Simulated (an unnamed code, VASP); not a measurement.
# Two plane-wave programs on CuI

```
Cu I
1.0
     0.00000    3.03150    3.03150
     3.03150    0.00000    3.03150
     3.03150    3.03150    0.00000
Cu I
1 1
Direct
  0.75000 0.75000 0.75000
  0.00000 0.00000 0.00000
```

Alike in both runs: task relaxation of cell and atoms; functional PBE; k mesh 8 × 8 × 8; occupations gaussian, width 0.02 eV; no spin polarisation.

```csv
,VASP,unnamed code
version,VASP 6.6.1,unnamed code
potentials or method,"VASP PAW PBE potentials, release 64 (Cu, I)","scalar-relativistic, plane waves, PAW"
plane-wave cutoff (eV),600,420
valence electrons in the cell,18,36
```

```tsv
	VASP	unnamed code	unnamed code less VASP
gap on the k mesh at the Fermi level, each at its own relaxed structure (eV)	1.12	1.10	-0.017
relaxed volume (Å³/atom)	28.13	28.07	-0.061
relaxed cell length with the largest relative difference (Å)	4.301	4.298	-0.0031
```

The two sets of potentials don't hold the same shells in valence.

Caveats: spin-orbit coupling is left out, which moves the levels of the heavy elements. As with any semilocal functional, this PBE gap is likely too small. Zero-point motion and thermal expansion aren't in these numbers.

Time and hardware:

|  | VASP | unnamed code |
| --- | --- | --- |
| wall time | not given | 5.2 s |
| run on | 1 core | 2 threads |
| processor | Intel Xeon 6975P-C (Granite Rapids) | Intel Xeon 6975P-C (Granite Rapids) |
| launch command | `mpirun -np 1 vasp_std > vasp.out` | `dft run input.yaml --threads 2 --pin off --max-ram 5120MiB --backend cpu --events-out ev --progress --plain --runs-dir out` |

Each run was timed once on a host shared with other jobs, which can slow it. The unnamed code's time covers its whole relaxation, of 3 steps. The unnamed code was a development build. These times show the scale of the cost.
